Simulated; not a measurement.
The cell is COD entry 1538200, as deposited and not checked against the literature; nothing was relaxed.

NbRu: DFT, PBEsol, all-electron PAW with datasets made for the crystal, scalar-relativistic.

Command: `dft run input.yaml --threads 1 --pin off --max-ram 3072MiB --backend cpu --events-out ev --progress --plain --runs-dir out` The run took 16 s on 1 thread of Intel(R) Xeon(R) 6975P-C (Granite Rapids), with other jobs on the host, peak memory 0.69 GiB.

```yaml
crystal:
  lattice:
    - [3.0, 0.0, 0.0]
    - [0.0, 3.0, 0.0]
    - [0.0, 0.0, 3.38]
  atoms:
    - { symbol: Nb, position: [0.0, 0.0, 0.0] }
    - { symbol: Ru, position: [0.5, 0.5, 0.5] }
kpoints:
  mp_grid: { grid: [11, 11, 10] }
  band_path:
    path:
      - [0.0, 0.0, 0.0]
      - [0.0, 0.5, 0.0]
      - [0.5, 0.5, 0.0]
      - [0.0, 0.0, 0.0]
      - [0.0, 0.0, 0.5]
      - [0.0, 0.5, 0.5]
      - [0.5, 0.5, 0.5]
      - [0.0, 0.0, 0.5]
      - [0.0, 0.5, 0.0]
    npoints: 8
scf:
  occupations: { method: fermi_dirac, width: 0.05 }
hamiltonian:
  xc: pbesol
  pseudopotentials: { kind: all_electron, datasets: crystal }
output:
  forces: true
  stress: true
  eigenvalues: true
  efg: { contact_densities: true }
```

Output:

```
hamiltonian.pseudopotentials.datasets: crystal makes datasets for this crystal and solves the spheres of its atoms anew in each pass: cutoff 260.0 eV, the density's 1040.0 eV; for an error of 0.50 meV an atom under PBE, 1.0 meV for the cell; an energy difference from a run of another recipe may be off by several times the error for the cell, under r2SCAN by more, where some 0.1 meV an atom stays at smaller errors; Nb in spheres of 1.349 Å, 13 of its electrons in bands; Ru in spheres of 1.360 Å, 16 of its electrons in bands
band count auto-derived: 21 (N_el = 29.0; filled up to band 15; 19 by the electrons, moments and atoms)
Nb, Ru: output.efg is read without spin–orbit coupling, which moves field gradients at and beside such atoms by some per cent and up to a factor of two; PAW files take it under magnetization.noncollinear and magnetization.spin_orbit
Engine: dft
Pseudopotentials: kind: all_electron
Pseudopotential: Nb, paw, valence charge 13, recommended cutoff 260 eV (normal), Koelling and Harmon's equation, gaussian nucleus
Pseudopotential: Ru, paw, valence charge 16, recommended cutoff 260 eV (normal), Koelling and Harmon's equation, gaussian nucleus
Functional definition: PBEsol
  exchange = pbesol_x
  correlation = pbesol_c
Crystal: 2 atoms, lattice volume = 30.420 Å³
Basis set: ecut = 260 eV, 277 PW (Γ), exchange–correlation on 32×32×36 points (8 copies of the dense FFT grid, shifted against one another)
Bands: 21, of which v1, the nominal top of the filled ones, is band 15 counted from 1 (14 counted from 0)
Symmetry: 16 space group operations
Space group: P4/mmm (ITA 123), of the structure as read, at distance tolerance 3.1e-5 Å
k-points: 126 of 1210
Non-local potential: Nb, projectors of the file, l = 0: 2, l = 1: 2, l = 2: 2
Non-local potential: Ru, projectors of the file, l = 0: 2, l = 1: 2, l = 2: 2
PAW form: soft (Blöchl's): semilocal exchange-correlation on the pseudo side does not see the compensation charge
PAW one-centre angular grid: Nb, 590 points (default); XC on its mesh's 1883 points in the sphere
PAW one-centre angular grid: Ru, 590 points (default); XC on its mesh's 1875 points in the sphere
Initial density: superposition of atomic densities (neutral atoms: chi_scale 0, normalization atom)
Initial wavefunctions: pseudopotential atomic-orbital guess
Functional: x = pbesol(κ = 0.804, μ = 0.12345679012345678), c = pbesol(β = 0.046)
iter 1 solved again at ethr=1.39e-2 eV; its pass at ethr=1.00e-1 eV (dr2=4.03e0 eV) is discarded
SCF iter   1: F=—  HF=-227123.588572 eV  |F-HF|=—  |Δ(HF+E_count)|=         —  Δρ=1.14e-1  dr2=4.13e0  ethr=1.39e-2  ⟨swp⟩=2.4  Hψ=13387  notcnv=0
preconditioner: auto → none  [metal: Δε(μ)=0.009 eV  Ē_g=7.871 eV  σ=0.050 eV  W_gap=0.05  n_scr=6 (ndim 8)  ℏωp=24.3 eV  f_vac=0.000  D(μ)=2.33/eV (n_scr^D=28)  sad-step TF]
SCF iter   2: F=—  HF=-227122.818728 eV  |F-HF|=—  |Δ(HF+E_count)|=   7.70e-1  Δρ=6.73e-2  dr2=1.57e0  ethr=1.39e-2  ⟨swp⟩=2.0  Hψ=5292  notcnv=0
SCF iter   3: F=—  HF=-227123.013929 eV  |F-HF|=—  |Δ(HF+E_count)|=   1.95e-1  Δρ=1.25e-1  dr2=8.55e0  ethr=5.42e-3  ⟨swp⟩=3.5  Hψ=7369  notcnv=0  recentre
SCF iter   4: F=—  HF=-227122.201235 eV  |F-HF|=—  |Δ(HF+E_count)|=   8.13e-1  Δρ=2.25e-2  dr2=2.18e-1  ethr=5.42e-3  ⟨swp⟩=3.0  Hψ=6441  notcnv=0
iter 5 solved again at ethr=3.55e-5 eV; its pass at ethr=7.51e-4 eV (dr2=1.03e-2 eV) is discarded
SCF iter   5: F=—  HF=-227122.258138 eV  |F-HF|=—  |Δ(HF+E_count)|=   5.69e-2  Δρ=5.46e-3  dr2=1.03e-2  ethr=3.55e-5  ⟨swp⟩=2.0  Hψ=11163  notcnv=0
SCF iter   6: F=—  HF=-227122.262129 eV  |F-HF|=—  |Δ(HF+E_count)|=   3.99e-3  Δρ=2.27e-3  dr2=1.55e-3  ethr=3.55e-5  ⟨swp⟩=3.0  Hψ=5609  notcnv=0
SCF iter   7: F=—  HF=-227122.263574 eV  |F-HF|=—  |Δ(HF+E_count)|=   1.45e-3  Δρ=3.42e-4  dr2=2.15e-5  ethr=5.34e-6  ⟨swp⟩=3.0  Hψ=6186  notcnv=0
SCF iter   8: F=—  HF=-227122.263572 eV  |F-HF|=—  |Δ(HF+E_count)|=   2.14e-6  Δρ=8.97e-5  dr2=1.59e-6  ethr=7.41e-8  ⟨swp⟩=3.0  Hψ=5171  notcnv=0
SCF iter   9: F=—  HF=-227122.263572 eV  |F-HF|=—  |Δ(HF+E_count)|=   1.18e-7  Δρ=4.46e-5  dr2=4.58e-7  ethr=5.48e-9  ⟨swp⟩=3.0  Hψ=5132  notcnv=0
SCF iter  10: F=—  HF=-227122.263572 eV  |F-HF|=—  |Δ(HF+E_count)|=   2.11e-8  Δρ=2.05e-5  dr2=1.30e-7  ethr=1.58e-9  ⟨swp⟩=2.0  Hψ=4552  notcnv=0
SCF iter  11: F=-227122.263572 eV  HF=-227122.263572 eV  |F-HF|=3.73e-9  |Δ(HF+E_count)|=   1.11e-8  Δρ=3.88e-6  dr2=5.36e-9  ethr=4.49e-10  ⟨swp⟩=2.0  Hψ=4552  notcnv=0
SCF 1 converged in 11 iterations: F = -227122.263569 eV  dr2 = 5.36e-9
  Residual-converged pass: ⟨swp⟩=3.0  Hψ=5500  notcnv=0  max |occ|·‖R‖ = 5.2e-6 eV (tolerance 5.3e-6 eV)  dr2=5.17e-9  dr2_onsite=1.78e-9  max |Δocc| = 5.6e-10
  greatest PAW one-centre occupation: 0.998 electrons in one spin orbital (limit 2), on the Ru atom at site 1 (counted from 0), in its partial waves of l = 1
NSCF: frozen V_eff on 65 k-points
SCF converged after 11 iterations
Free energy (F): -227122.263569 eV
Harris-Foulkes:  -227122.263569 eV  (|F-HF|=3.73e-9)
Internal energy: -227122.240973 eV  (E = F + TS)
E sigma→0 (E₀):  -227122.252271 eV
Entropy (-TS):   -0.022596 eV (-11.298 meV/atom)
Past the cutoff: the bands carry plane waves up to 1.75 times it, of which those up to 1.5 times it add -0.000559 eV an atom, each by itself; the spheres take 0.000324 eV an atom off the energy for waves past 1.75 times it
By the cutoff:   a pressure is off by up to 0.008 GPa (1.2 times the spheres' own share and the shells' term, over an atom's volume, and 0.004 GPa: a bound that held against runs at twice the plane waves)
Past the cutoffs: a stress includes 0.0007 GPa for waves and charges beyond them, in addition to the slope of what the spheres take
In the spheres:  the bands' charges fall short by 4.2e-7 e at most (sound up to 1e-3)
Fermi energy:    23.846822 eV
--- Per-component energies (eV) ---
  The terms above E_closure are by the made datasets' own strengths, without shells solved beside the bands.
--- Forces (eV/Å), atoms counted from 1 ---
  atom   1  Nb    -0.00000000     0.00000000     0.00000000
  atom   2  Ru     0.00000000    -0.00000000     0.00000000
  max |Σ_I F_I| component: 9.37e-31 eV/Å
--- Stress (GPa, compression-positive) ---
        4.730756       0.000000       0.000000
        0.000000       4.730756       0.000000
        0.000000       0.000000       4.321515
  P = ⅓ Tr σ = 4.5943 GPa (45.943 kbar)
--- PAW observables at the nuclei: V_zz in 10²¹ V/m², potentials from the cell's mean, atoms counted from 1 ---
  atom   1  Nb V_zz =    -0.071694   η = 0.0000   by run symmetry: allowed
            electrostatic potential = -6146.233002 V   contact ρ = 540109.304104 e/Å³
  atom   2  Ru V_zz =    +3.788134   η = 0.0000   by run symmetry: allowed
            electrostatic potential = -6801.972036 V   contact ρ = 718416.123454 e/Å³
--- Band table (eV; the first three rows and the last of 126) ---
  k-point 0: bands = ["-48.9237", "-31.3378", "-18.9717", "-18.8873", "-18.8873", "-7.3371", "-7.1338", "-7.1338", "16.3056", "17.8929", "18.1483", "21.4723", "21.4723", "22.4893", "24.0815", "25.5706", "27.6902", "27.8958", "27.8958"]
  k-point 1: bands = ["-48.9234", "-31.3374", "-18.9740", "-18.8863", "-18.8863", "-7.3628", "-7.1351", "-7.1351", "16.4981", "18.0360", "18.2418", "21.5119", "21.5119", "22.5429", "23.8553", "25.5396", "27.4511", "27.4511", "27.5797"]
  k-point 2: bands = ["-48.9225", "-31.3363", "-18.9798", "-18.8839", "-18.8839", "-7.4295", "-7.1384", "-7.1384", "17.0470", "18.4299", "18.5173", "21.6333", "21.6333", "22.6928", "23.2535", "25.4027", "26.5024", "26.5024", "27.2841"]
  k-point 125: bands = ["-48.8910", "-31.2039", "-19.0498", "-19.0489", "-18.9772", "-7.6952", "-7.6928", "-7.4603", "20.1236", "20.3294", "20.6764", "20.9071", "21.2148", "21.2624", "23.5563", "24.4414", "26.9934", "28.1205", "31.9434"]
```

Spin polarisation is left out, and whether a magnetic state lies lower isn't shown here.
